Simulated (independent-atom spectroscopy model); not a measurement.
X-ray fluorescence of ScRh₃C

Material: ScRh₃C, density 8.976 g/cm³ (from a DFT-relaxed cell). Calculated with the Sherman equation for a thick sample under monochromatic light: primary fluorescence only, ideal detector. Only a fixed set of main lines is modelled (Kα, Kβ; from Sc Lℓ, Lη, Lα, Lβ1-4,6,15, Lγ1-3; from Gd Mα and Mβ, which are rough), and Siegbahn partners within 80 eV are merged at their weighted mean. Lines under 1 keV or 0.3 % are left out.

Conditions: 30 keV photons, incidence 60°, take-off 40° from the surface.

```tsv
energy (keV)	assignment	relative intensity	depth (μm)
2.696	Rh Lα1,2	0.47	1.3
20.074	Rh Kα2	52.4	20
20.216	Rh Kα1	100.0	20
22.715	Rh Kβ1,3	30.1	22
23.172	Rh Kβ2	5.1	23
```

The depth is the 1/e sampling depth of each line in this geometry.

No peak is listed for Sc, C: its lines are not excited, lie outside the range or fall under the cut.
